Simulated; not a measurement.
Relax this structure to zero stress and force, keeping its symmetry:

```
K Ti Fe O
1.0
     7.18063   -1.50314    0.00000
     7.18063    1.50314    0.00000
    -7.13963    0.00000    7.28675
K Ti Fe O
1 3 1 8
Direct
  0.00241 0.00241 0.00085
  0.84400 0.84400 0.17434
  0.66329 0.66329 0.51763
  0.33430 0.33430 0.48504
  0.14896 0.14896 0.81452
  0.33396 0.33396 0.29307
  0.66589 0.66589 0.70244
  0.95536 0.95536 0.62079
  0.04185 0.04185 0.37534
  0.35139 0.35139 0.05574
  0.65812 0.65812 0.96071
  0.70495 0.70495 0.35978
  0.29551 0.29551 0.63974
```

These are results of an electronic-structure code, DFT PBE, scalar-relativistic, plane waves, PAW, not measurements.

Settings: cutoff 420 eV, Γ-centred mesh 12×12×6 on the computed 13-atom cell, Gaussian smearing of 0.02 eV; collinear spin from starting moments 0 0 0 0 4.11 0 0.21 0 0 0.12 0.25 0 0 μB.

**Question.** What does it relax to?

**Answer.** The volume falls by 0.08 Å³/atom to 12.02 Å³/atom, and the energy falls by 0.9 meV/atom. The cell ends with a moment of 5.00 μB (only this magnetic start was tried). Final structure:
```
K Ti Fe O
1.0
     7.17417   -1.49825   -0.00915
     7.17417    1.49825   -0.00915
    -7.14249    0.00000    7.27513
K Ti Fe O
1 3 1 8
Direct
  0.00093 0.00093 0.99797
  0.84396 0.84396 0.17281
  0.66366 0.66366 0.51852
  0.33259 0.33259 0.48214
  0.14662 0.14662 0.81193
  0.33426 0.33426 0.29387
  0.66984 0.66984 0.70743
  0.95541 0.95541 0.62110
  0.04189 0.04189 0.37830
  0.35377 0.35377 0.05951
  0.65826 0.65826 0.96031
  0.70354 0.70354 0.35754
  0.29527 0.29527 0.63857
```

The cell holds one magnetic atom, so it can only be ferromagnetic; an antiferromagnetic order may lie lower.

Cost: 1 run of about 96 core-minutes, on Intel Xeon 6975P-C (Granite Rapids) (shared hosts).